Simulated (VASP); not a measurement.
# Settings for Os: band structure

Os, P6_3/mmc (no. 194), 2 atoms in the cell. PBEsol; PAW potentials Os (PBE set). VASP 6.6.1.

Wanted: band energies at the path's corners within 0.02 eV.

Route: KPOINTS_OPT.

Band energies at the path's corners: the two highest filled and two next bands alone, counted from the Fermi level of the mesh, whose own shifts they hold.

POSCAR:
```
Os
1.0
    2.7341000000      0.0000000000      0.0000000000
   -1.3670500000      2.3678000565      0.0000000000
    0.0000000000      0.0000000000      4.3197000000
Os
2
Direct
    0.6666666667      0.3333333333      0.7500000000
    0.3333333333      0.6666666667      0.2500000000
```

The series start from Plane-wave cutoff (eV): 260; Smearing width (eV): 0.1; k-point mesh: 13 × 13 × 7; Aspherical gradient terms in the spheres (LASPH): yes; Highest l that the mixer handles (LMAXMIX): 4; Electronic threshold (eV): 1e-6. Each series keeps the choices made before it, and each single choice may use up half of a tolerance.

## Plane-wave cutoff (eV)

| Plane-wave cutoff (eV) | Band energies at the path's corners, largest deviation (eV) | Time (s) |
|---|---|---|
| 180 | 0.073 | 7.7 |
| 230 | 0.005 | 9.0 |
| 260 | 0.007 | 8.3 |
| 300 | 0.005 | 10 |
| 370 | 0.001 | 18 |
| 460 (reference) | 0.000 | 22 |

Chosen: 230, the loosest value from which every tighter one stays within half of the tolerance.

## Smearing width (eV)

| Smearing width (eV) | Band energies at the path's corners, largest deviation (eV) | Time (s) |
|---|---|---|
| 0.4 | 0.033 | 8.3 |
| 0.3 | 0.048 | 8.3 |
| 0.2 | 0.048 | 8.4 |
| 0.15 | 0.034 | 8.3 |
| 0.1 | 0.017 | 9.0 |
| 0.05 (reference) | 0.000 | 8.2 |

Chosen: 0.05; the next looser run is off by more than half of the tolerance, so convergence isn't shown beyond this value.

These runs use the 13 × 13 × 7 mesh, and narrower widths need denser meshes.

## k-point mesh

| k-point mesh | Band energies at the path's corners, largest deviation (eV) | Time (s) |
|---|---|---|
| 5 × 5 × 3 | 0.158 | 4.5 |
| 6 × 6 × 4 | 0.374 | 4.8 |
| 8 × 8 × 5 | 0.302 | 5.2 |
| 10 × 10 × 6 | 0.113 | 6.2 |
| 13 × 13 × 7 | 0.031 | 8.2 |
| 15 × 15 × 9 | 0.011 | 11 |
| 18 × 18 × 10 | 0.016 | 15 |
| 22 × 22 × 12 | 0.013 | 22 |
| 26 × 26 × 14 (reference) | 0.000 | 32 |

Chosen: 26 × 26 × 14; the next looser run is off by more than half of the tolerance, so convergence isn't shown beyond this value.

## Aspherical gradient terms in the spheres (LASPH)

| Aspherical gradient terms in the spheres (LASPH) | Band energies at the path's corners, largest deviation (eV) | Time (s) |
|---|---|---|
| yes | 0.000 | 32 |
| no | 0.002 | 31 |

Chosen: yes; no other choice that stays within half of the tolerance saves 30 % of the time.

## Highest l that the mixer handles (LMAXMIX)

| Highest l that the mixer handles (LMAXMIX) | Band energies at the path's corners, largest deviation (eV) | Time (s) |
|---|---|---|
| 4 | 0.000 | 32 |
| 2 | 0.000 | 31 |
| 6 | 0.000 | 32 |

Chosen: 4.

## Electronic threshold (eV)

| Electronic threshold (eV) | Band energies at the path's corners, largest deviation (eV) | Time (s) |
|---|---|---|
| 0.001 | 0.000 | 26 |
| 0.0001 | 0.000 | 28 |
| 1e-5 | 0.000 | 30 |
| 1e-6 | 0.000 | 32 |
| 1e-7 (reference) | 0.000 | 34 |

Chosen: 0.001.

## All choices together

| Input | Band energies at the path's corners, largest deviation (eV) | Time (s) |
|---|---|---|
| the program's defaults (naive) | 0.051 | 2.2 |
| chosen settings | 0.005 | 26 |
| reference settings throughout | 0.000 | 96 |

The chosen settings stay within the tolerance of the reference run, but the reference itself isn't shown to be converged in: Smearing width (eV), k-point mesh.

The naive input against the chosen one: 6 × 6 × 3 k points instead of 26 × 26 × 14; ISMEAR left to the program instead of 1; SIGMA left to the program instead of 0.05; PREC left to the program instead of Accurate; LASPH left to the program instead of yes; LREAL left to the program instead of no; ALGO left to the program instead of Normal; EDIFF left to the program instead of 0.001; NELM left to the program instead of 120.

## The input

INCAR:
```
SYSTEM = Os
  ALGO = Normal
  EDIFF = 0.001
  ENCUT = 230
  GGA = PS
  GGA_COMPAT = .FALSE.
  ISMEAR = 1
  LASPH = .TRUE.
  LCHARG = .FALSE.
  LMAXMIX = 4
  LREAL = .FALSE.
  LWAVE = .FALSE.
  NBANDS = 20
  NELM = 120
  PREC = Accurate
  SIGMA = 0.05
```

KPOINTS:
```
Automatic mesh
0
Gamma
  26 26 14
  0 0 0
```

KPOINTS_OPT:
```
path GMKGALHA,LM,KH
12
line-mode
reciprocal
 0.0000000000  0.0000000000  0.0000000000  G
 0.5000000000  0.0000000000  0.0000000000  M

 0.5000000000  0.0000000000  0.0000000000  M
 0.3333333333  0.3333333333  0.0000000000  K

 0.3333333333  0.3333333333  0.0000000000  K
 0.0000000000  0.0000000000  0.0000000000  G

 0.0000000000  0.0000000000  0.0000000000  G
 0.0000000000  0.0000000000  0.5000000000  A

 0.0000000000  0.0000000000  0.5000000000  A
 0.5000000000  0.0000000000  0.5000000000  L

 0.5000000000  0.0000000000  0.5000000000  L
 0.3333333333  0.3333333333  0.5000000000  H

 0.3333333333  0.3333333333  0.5000000000  H
 0.0000000000  0.0000000000  0.5000000000  A

 0.5000000000  0.0000000000  0.5000000000  L
 0.5000000000  0.0000000000  0.0000000000  M

 0.3333333333  0.3333333333  0.0000000000  K
 0.3333333333  0.3333333333  0.5000000000  H
```

Commands:
```
cat potpaw_PBE.64/Os/POTCAR > POTCAR
mpirun -np 1 vasp_std > vasp.out
```

Limits: Spin-orbit coupling is off, though it shifts bands of the heavy elements by a tenth of an eV to more than one.

The chosen input took VASP 6.6.1 26 s on 1 core (Intel Xeon 6975P-C (Granite Rapids)), a shared host.
